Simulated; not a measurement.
# Calculated ³⁷Cl nuclear quadrupole resonance for Cs3ZnCl5

Cell: a Materials Project structure (computed, not necessarily an observed phase).

Space group I4/mcm (No. 140); a = 9.2634, c = 14.5037 Å.

```
site  Wyckoff  site symmetry       x       y       z
 Cs1       8h           m.2m  0.6635  0.1635  0.0000
 Cs3       4a            422  0.0000  0.0000  0.2500
  Zn       4b           -42m  0.0000  0.5000  0.2500
 Cl9      16l            ..m  0.8604  0.6396  0.3420
Cl12       4c          4/m..  0.0000  0.0000  0.0000
```

One atom of each set is listed; the run and its k-mesh use a cell of 18 atoms with edges of 9.77, 9.77, 9.77 Å.

Level of theory: DFT, r2SCAN, plane waves and PAW, scalar-relativistic, 500 eV cutoff, Γ-centred 4×4×4 k-points, Fermi–Dirac smearing 0.02 eV.

³⁷Cl: I = 3/2, Q = -63.93 mb (year-2017 value). Static lattice, zero field.

(1) Predict the zero-field ³⁷Cl lines of each site.

(2) And for 35Cl (I = 3/2, Q = -81.12 mb) on Cl9?

Answers

(1) For I = 3/2 there is one line, ν = (|C_Q|/2)(1 + η²/3)^½.

| site | atoms | V_zz (10²¹ V/m²) | C_Q (MHz) | η | line frequencies (MHz) |
| --- | --- | --- | --- | --- | --- |
| Cl9 | 8 | 9.93 | -15.4 | 0.05 | 7.68 |
| Cl12 | 2 | 0.47 | -0.723 | 0.00 | 0.361 |

(2) C_Q scales with Q to -19.5 MHz, with lines at 9.75 MHz.

An axis of threefold or higher order runs through Cl12, so V_zz lies along it and η is zero. At Cl9 V_zz points along its bond to Zn (within 1°).

Without spin–orbit coupling (the program notes it for Cs) the gradients can shift by some per cent, and by up to a factor of two, as the program warns.

Run time: the run behind this (18 atoms in its input) took 3.5 min (wall time) on one thread of AMD EPYC 7R43 (Zen 3). Command: `dft run input.yaml --threads 1 --pin off --max-ram 2560MiB --backend cpu --events-out ev --progress --plain --runs-dir out`. The host was shared, so the time is rough. The program was a development build.
